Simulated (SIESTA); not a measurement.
# InGaP2 under changes of volume

One of the cells (23.143 Å³/atom); the others are scaled copies at fixed shape and fractional positions:

```
CELL_PARAMETERS angstrom
2.01376 1.16265 6.58982
-2.01376 1.16265 6.58982
0.00000 -2.32530 6.58982
ATOMIC_POSITIONS crystal
In 0.49975 0.49975 0.49975
Ga 0.99978 0.99978 0.99978
P 0.37004 0.37004 0.37004
P 0.88043 0.88043 0.88043
```

The cell comes from a database or a generator and needn't be the stable form of this composition.

- Program: SIESTA 5.4.2
- Functional: LDA
- Potentials or basis: PseudoDojo 0.4 standard (LDA files)
- Basis: DZP (energy shift 0.003 Ry; two zetas on semicore shells)
- Grid cutoff: 800 Ry
- Energy shift: 0.003 Ry
- k mesh: 8 × 8 × 8
- Occupations: fermi-dirac, width 0.05 eV
- Spin: no spin polarisation

```csv
volume (Å³/atom),energy over the lowest point (meV/atom),pressure (GPa),gap on the mesh (eV),largest force (eV/Å)
22.198,0.00,0.1,0.79,0.120
22.671,2.06,-1.5,0.68,0.082
23.143,8.68,-3.0,0.56,0.082
23.615,19.35,-4.3,0.45,0.098
24.088,?,?,?,?
```

Question: What does the run at 24.088 Å³/atom give?

Answer: Energy over the lowest point 33.62 meV/atom; pressure -5.4 GPa; gap on the mesh 0.33 eV; largest force 0.111 eV/Å.

Worked out: A Birch-Murnaghan fit of order 2 (a polynomial in V^(-2/3)) to the other rows has its minimum at 22.23 Å³/atom with B0 = V·E''(V) = 80 GPa at fixed shape and positions, which overstates the stiffness. It gives 33.74 meV/atom at 24.088 Å³/atom, against the run's 33.62, and -dE/dV = -5.5 GPa, against -5.4. A straight line through the other rows of the gap, of slope -5.53 eV per unit of ln V (its deformation potential), extrapolates to 0.34 eV, against the run's 0.33.

Energies are extrapolated to zero smearing.

Caveats: spin-orbit coupling is left out, which moves the levels of the heavy elements; the basis of atomic orbitals isn't converged, which shifts pressures, moduli and gaps.

A mesh can miss the band edges.

Time and hardware: 5 timed runs behind this (LDA single point; inputs of 4 atoms) took 9 to 10 min of wall time each (median 9.9 min), on one thread of Arm Neoverse V1. Launch command of the longest: `siesta < InGaP2.fdf > InGaP2.out 2>&1`. The hosts were shared with other jobs, which can slow a run.
